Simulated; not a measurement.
## AlP: strain energy, fitted

AlP, F-43m, a = 5.507 Å. The program: PBE, PAW, 420 eV, Γ-centred 8×8×6 mesh on 4 atoms, Gaussian smearing 0.02 eV; no spin polarisation. Series: biaxial strain in the a-b plane, c and atoms relaxed; x is the strain in per cent. The axes a, b, c are those of the computed cell (3.894, 3.894, 5.507 Å), along [1 1 0], [-1 1 0], [0 0 1] of the cell named above. y is the free energy over the unstrained cell, V0 = 20.880 Å³/atom.

```
x (%) y (meV/atom)
 -3.0             ?
 -2.0          6.99
 -1.0          1.74
  0.0          0.00
  1.0          1.58
  2.0          6.28
  3.0         13.91
```

Task: Fit y = c2 x² + c3 x³ to the other rows, turn c2 into a modulus, and predict the missing energy.

Result: Least squares on the rows shown. y = 1.6645 x² − 0.040452 x³. In eV per unit strain² c2 is 16.64; M is the biaxial modulus (E = M V0 ε²): 16.64 × 160.2 / (20.880) = 128 GPa. The unstrained cell keeps some stress along the strain, worth a slope of -0.06 meV/atom per %, which the form leaves out. At x = -3.0 the fit asked for gives 16.07 meV/atom. The run gave 15.96 meV/atom, so the fit is 0.11 meV/atom too high, a small miss on the scale of the series.

Cost: 14 of the runs behind this (inputs of 4 atoms) took 5.3 to 19 s of wall time each (median 11 s), on one thread of AMD EPYC 7R43 (Zen 3) or Intel Xeon Platinum 8559C (Emerald Rapids). The hosts were shared, so the times are rough. The program was a development build.
